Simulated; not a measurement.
# CoCl2: computed properties

All numbers below come from DFT PBE+D3(BJ), scalar-relativistic, plane waves, PAW.

Cutoff 420 eV; k points 12×12×12 on the computed 3-atom cell (Γ-centred); Gaussian smearing, width 0.02 eV; collinear spin from starting moments 2.75 0.2 0.2 μB.

The structure is relaxed at this level of theory with its symmetry kept. Whether it is the stable form of this composition wasn't checked.

```cif
data_structure
_symmetry_space_group_name_H-M 'R-3m:H'
_symmetry_Int_Tables_number 166
_cell_length_a 3.4999
_cell_length_b 3.4999
_cell_length_c 17.2974
_cell_angle_alpha 90.000
_cell_angle_beta 90.000
_cell_angle_gamma 120.000
_cell_volume 183.50
loop_
_atom_site_label
_atom_site_type_symbol
_atom_site_symmetry_multiplicity
_atom_site_Wyckoff_symbol
_atom_site_fract_x
_atom_site_fract_y
_atom_site_fract_z
_atom_site_occupancy
Co1 Co 3 a 0.00000 0.00000 0.00000 1
Cl1 Cl 6 c 0.33333 0.66667 0.92294 1
```

```json
{
  "Space group": "R-3m (No. 166)",
  "Volume per atom": "20.39 Å³",
  "Kohn–Sham band gap": "0.33 eV, indirect from (0.000, 0.448, -0.448) to (-0.073, 0.271, -0.406) (the valley at H2 lies within 0.03 eV, so the order isn't resolved)",
  "Löwdin character of the top 1 eV of the valence band": "Co 3d 68 %, Cl 3p 31 %",
  "Löwdin character of the lowest 1 eV of the conduction band": "Co 3d 93 % (semilocal functionals without a Hubbard U place empty 3d levels too low)",
  "Electron masses at the edge by Cartesian direction of the standard setting (m_e; degenerate bands sorted by energy; no spin-orbit coupling)": "x: 2.9; y: 2.6; z: over 30",
  "Hole masses at the edge by Cartesian direction of the standard setting (m_e; degenerate bands sorted by energy; no spin-orbit coupling)": "x: 7.4; y: 18; z: over 30",
  "Electronic dielectric constant xx, yy, zz of the standard setting (independent particles)": "9.7, 9.7, 4.6",
  "Bader charges (e)": "Co (1 in the cell) 1.10, Cl (2 in the cell) -0.55",
  "Total moment": "3.00 μB per cell",
  "Site moments (μB; atoms counted from 1 over the whole cell)": "Co (atom 1) 2.50, Cl (atom 2) 0.18, Cl (atom 3) 0.18"
}
```

An atom lies near a switch of its D3 coefficient C6 between reference coordination numbers, so the dispersion energy changes steeply there and can make or shift the minimum.

Only this magnetic start was tried.

Cost: 4 runs of about 6.6 core-minutes in all, on Arm Neoverse V2 (shared hosts).